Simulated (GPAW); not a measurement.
Mg:

```
Mg
1.0
    -0.00817    2.24917    2.25135
     2.24138    0.03028    2.21290
     2.27838    2.24773   -0.00673
Mg
1
Cartesian
  0.0000 0.0000 0.0000
```

This isn't the form of Mg at room conditions, which is hcp.

The cell isn't the ideal one: cell sheared at random, sigma 0.01, atoms nudged by 0.01 Å.

```yaml
Program: GPAW 26.7.0
Task: relaxation of cell and atoms
Functional: revPBE
Dispersion: D4
Potentials_or_basis: the program's PAW data sets (release 1.2.1) made for this functional
Cutoff: 800 eV
Basis: pw
k_mesh: 9 × 9 × 9
Occupations: fermi-dirac, width 0.05 eV
Spin: no spin polarisation
```

At the start: pressure 0.8 GPa; volume 22.60 Å³/atom.

Problem. Where does the relaxation end?

Solution. Over 28 steps the energy falls by 146.9 meV/atom and the volume is 23.24 Å³/atom (+2.8 %); space group I4/mmm (No. 139, to 0.05 Å).

The path:
| step | energy change (eV) | largest force (eV/Å) | pressure (GPa) | volume (Å³) |
| --- | --- | --- | --- | --- |
| 1 | 0.0000 | 0.0000 | 0.81 | 22.60 |
| 2 | -0.0007 | 0.0000 | 0.63 | 22.71 |
| 3 | -0.0251 | 0.0000 | 294.60 | 23.16 |
| 4 | -0.1425 | 0.0000 | -1.62 | 23.60 |
| 5 | -0.1427 | 0.0000 | -1.62 | 23.60 |
| 6 | -0.1434 | 0.0000 | -1.60 | 23.59 |
| 7 | -0.1434 | 0.0000 | -1.59 | 23.58 |
| 8 | -0.1445 | 0.0000 | -1.47 | 23.47 |
| 9 | -0.1452 | 0.0000 | -1.37 | 23.39 |
| 10 | -0.1455 | 0.0000 | -1.32 | 23.36 |
| 11 | -0.1458 | 0.0000 | -1.30 | 23.33 |
| 12 | -0.1102 | 0.0000 | 411.07 | 23.14 |
| 13 | -0.1459 | 0.0000 | -1.31 | 23.35 |
| 14 | -0.1461 | 0.0000 | -1.30 | 23.34 |
| 15 | -0.1461 | 0.0000 | -1.30 | 23.34 |
| 16 | -0.1461 | 0.0000 | -1.30 | 23.34 |
| 17 | -0.1461 | 0.0000 | -1.30 | 23.34 |
| 18 | -0.1462 | 0.0000 | -1.29 | 23.33 |
| 19 | -0.1463 | 0.0000 | -1.27 | 23.32 |
| 20 | -0.1464 | 0.0000 | -1.23 | 23.29 |
| 21 | -0.1466 | 0.0000 | -1.16 | 23.26 |
| 22 | -0.1467 | 0.0000 | -0.78 | 23.23 |
| 23 | -0.1468 | 0.0000 | -0.40 | 23.23 |
| 24 | -0.1468 | 0.0000 | -0.80 | 23.24 |
| 25 | -0.1468 | 0.0000 | 1.03 | 23.23 |
| 26 | -0.1469 | 0.0000 | -0.32 | 23.24 |
| 27 | -0.1469 | 0.0000 | -0.15 | 23.24 |
| 28 | -0.1469 | 0.0000 | 0.01 | 23.24 |

Final structure:
```yaml
crystal:
  lattice:
    - [0.00042, 2.23842, 2.23750]
    - [2.31867, -0.00023, 2.23834]
    - [2.31946, 2.23896, -0.00026]
  atoms:
    - { symbol: Mg, position: [0.00000, 0.00000, 0.00000] }
```

Caveat: the real-space grid changes only in steps as the cell moves; pairwise dispersion overbinds metals, which lowers pressure and volume.

Time and hardware: the revPBE+D4 cell relaxation behind this took 32 min (wall time) on one thread of Arm Neoverse V1. The host was shared with other jobs, which can slow a run.
